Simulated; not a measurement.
Predict the output of the script below (the DFT code, driven from Python).

`drho_lacbr.py`
```python
'''Density of LaCBr less that of its sublattices.'''

import dft as az
import numpy as np

vectors0 = np.array([
    [3.743695, -2.059233, 0.0],
    [3.743695, 2.059233, 0.0],
    [-0.740255, 0.0, 10.169777],
])
sites = [
    ('La', (0.144533, 0.144533, 0.150378)),
    ('La', (0.855467, 0.855467, 0.849622)),
    ('C', (0.42683, 0.42683, 0.032344)),
    ('C', (0.57317, 0.57317, 0.967656)),
    ('Br', (0.175327, 0.175327, 0.660376)),
    ('Br', (0.824673, 0.824673, 0.339624)),
]


def build(cell):
    crystal = az.Crystal(lattice=az.Lattice.of(cell))
    for symbol, position in sites:
        crystal = crystal.atom(symbol, position)
    return crystal


def main() -> None:
    # one cutoff and one grid for all runs, so that the fields can be subtracted
    def solve(crystal):
        return (
            crystal.calculation()
            .functional('PBEsol', dispersion='D3(BJ)')
            .eigensolver('davidson', mixed_precision=False)
            .scf(tolerance=1e-07)
            .occupations(az.OccupationsMethod.FERMI_DIRAC, width=0.15)
            .basis(460, grid_basis='typed')
            .kpoints(5, 5, 2)
            .density()
            .run(threads=1)
        )


    whole = solve(build(vectors0))
    difference = whole.density().channels[0].density_e_per_ang3.copy()
    binding = whole.report['free_energy_ev']
    for element in ['La', 'C', 'Br']:
        part = az.Crystal(lattice=az.Lattice.of(vectors0))
        for symbol, position in sites:
            if symbol == element:
                part = part.atom(symbol, position)
        alone = solve(part)
        difference -= alone.density().channels[0].density_e_per_ang3
        binding -= alone.report['free_energy_ev']
        print(f'{element} sublattice: {alone.report["n_electrons"]:g} electrons, {alone.report["n_iterations"]} iterations')

    voxel = abs(np.linalg.det(vectors0)) / difference.size
    print(f'energy of the crystal less its unpolarised sublattices: {binding / len(sites):.4f} eV/atom')
    print(f'net charge of the difference {difference.sum() * voxel:.5f} e, charge rearranged {0.5 * np.abs(difference).sum() * voxel:.3f} e')
    print(f'extremes {difference.min():.4f} and {difference.max():.4f} e/A^3')
    for (symbol, position) in sites:
        index = tuple(int(round(p * n)) % n for p, n in zip(position, difference.shape))
        print(f'  change of the pseudo-density at the grid point nearest {symbol}: {difference[index]:+.4f} e/A^3')
    profile = difference.mean(axis=(0, 1))
    print('planar mean along the third vector:', np.round(profile[:: max(len(profile) // 12, 1)], 4))


if __name__ == '__main__':
    main()
```

```console
$ python drho_lacbr.py
La sublattice: 22 electrons, 9 iterations
C sublattice: 8 electrons, 7 iterations
Br sublattice: 14 electrons, 9 iterations
energy of the crystal less its unpolarised sublattices: -3.5168 eV/atom
net charge of the difference -0.00000 e, charge rearranged 1.194 e
extremes -0.1394 and 0.3016 e/A^3
  change of the pseudo-density at the grid point nearest La: +0.0042 e/A^3
  change of the pseudo-density at the grid point nearest La: +0.0042 e/A^3
  change of the pseudo-density at the grid point nearest C: +0.1125 e/A^3
  change of the pseudo-density at the grid point nearest C: +0.1125 e/A^3
  change of the pseudo-density at the grid point nearest Br: -0.0296 e/A^3
  change of the pseudo-density at the grid point nearest Br: -0.0296 e/A^3
planar mean along the third vector: [ 0.0032  0.0037 -0.0113  0.0042  0.0066 -0.001  -0.0045 -0.001   0.0066
  0.0042 -0.0113  0.0037]
```

Reading the output:
- These settings explore the input space; cutoff and mesh may be short of convergence.
- Dispersion corrections can be off by several per cent in the lattices of metals, and by several GPa in the pressure at a fixed cell.
- Grid values close to the nuclei reflect the PAW or pseudopotential construction, not the all-electron fields.
- This cell is a computed structure, which may not be the phase found in nature.
- Charge moved counts every rearrangement, bonding and polarisation too, and is no transfer between atoms; the bare sublattices are artificial references. Values near the nuclei depend on the potentials.
- Timing: 24 s on 1 thread of Arm Neoverse V1, with other jobs on the host, peak memory 0.46 GiB.
